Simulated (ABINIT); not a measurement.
Input of an ABINIT 10.8.3 (patched build) run:

run.abi

```
# Pseudopotentials
pp_dirpath "./"
pseudos "Sn.GGA_PBE-JTH.xml, Ti.GGA_PBE-JTH.xml"

# Structure
acell 8.7928956579 8.7928956579 10.7714389104
rprim
     1.0000000000     0.0000000000     0.0000000000
    -0.5000000000     0.8660254038     0.0000000000
     0.0000000000     0.0000000000     1.0000000000
ntypat 2
znucl 50 22
natom 6
typat 1 1 2 2 2 2
xred
     0.6803630000     0.3415090000     0.7461680000
     0.3245840000     0.6545310000     0.2485210000
    -0.0014720000    -0.0064980000     0.5005650000
    -0.0014940000    -0.0106360000     0.0002440000
     0.6668340000     0.3286950000     0.2542350000
     0.3383780000     0.6707810000     0.7516050000
chkprim 0
chksymtnons 0
tolsym 1.0e-6

# Plane-wave basis
ecut 22.0
pawecutdg 44.0
pawxcdev 0

# k points
kptopt 1
ngkpt 7 7 5
nshiftk 1
shiftk 0.0 0.0 0.0

# Exchange and correlation
ixc -116133

# Bands and occupations
nband 46
occopt 3
tsmear 0.00183747

# SCF cycle
nstep 100
tolvrs 1.0e-9

# Output
iomode 3
prtwf 0
prtden 0
prteig 0
prtebands 0
```

Potentials or basis: JTH PAW PBE v2.0.

The run is started by

```console
$ abinit run.abi > log 2>&1
```

(1) Estimate the pressure.

(2) Predict the largest force.

## Answers

(1) -0.1 GPa.

(2) 0.654 eV/Å.

Caveat: the PAW data sets were made with another functional, which shifts forces and pressure a little.

The PBEsol single point behind this (6 atoms in its input) took 28 min on one thread of Arm Neoverse V1. The host was shared, so the time is rough.
